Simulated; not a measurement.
## Field gradients of Ta2O5 from run to run

Cell of run 1: a computed structure from the Materials Project (it need not be an observed phase), atoms as given.

Space group Pmmn:1 (No. 59); a = 3.8409, b = 13.0373, c = 3.8742 Å.

| site | Wyckoff | site symmetry | x | y | z |
| --- | --- | --- | --- | --- | --- |
| Ta | 4e | m.. | 0.0000 | 0.1458 | 0.0227 |
| O5 | 4e | m.. | 0.5000 | 0.1852 | 0.0021 |
| O9 | 4e | m.. | 0.0000 | 0.8511 | 0.5076 |
| O12 | 2a | mm2 | 0.5000 | 0.5000 | 0.9950 |

One atom of each set is listed.

All runs are DFT with the program (plane waves and PAW, scalar-relativistic unless spin–orbit coupling is named, Γ-centred meshes, Fermi–Dirac smearing where given) in this cell.

Run 1: PBE, gradients read without the response of the cores, atoms as given; 420 eV, 5×2×5 k-points, smearing 0.02 eV.
Run 2: r2SCAN, gradients read without the response of the cores, atoms as given; 500 eV, 5×2×5 k-points, smearing 0.02 eV.
Run 3: PBE with spin–orbit coupling, gradients read without the response of the cores, atoms as given; 420 eV, 5×2×5 k-points, smearing 0.02 eV.

(1) What does each run give, and what moves the gradients most?

Answers

(1) 

```csv
run,Ta V_zz (η),O5 V_zz (η),O9 V_zz (η),O12 V_zz (η)
1,-36.5 (0.11),-5.60 (0.50),0.33 (0.50),-4.84 (0.06)
2,-35.8 (0.14),-5.76 (0.49),0.55 (0.30),-5.11 (0.07)
3,-36.8 (0.11),-5.63 (0.50),0.43 (0.37),-4.85 (0.07)
```

V_zz in 10²¹ V/m². Against run 1, the gradient tensors on these sites move by at most 0.72 in run 2 (Ta), 0.34 in run 3 (Ta). Taken one at a time, the functional (r2SCAN with its higher cutoff) moves the tensors on these sites by up to 0.72 (largest principal value of the change, on Ta), spin–orbit coupling by 0.34 (Ta).

Cost: 3 timed runs behind this (inputs of 14 atoms) took 18 s to 2.6 min of wall time each, on one thread of Intel Xeon Platinum 8259CL (Skylake/Cascade Lake). Launch command: `dft run input.yaml --threads 1 --pin off --max-ram 3072MiB --backend cpu --events-out ev --progress --plain --runs-dir out`. The hosts were shared, and the program was a development build.
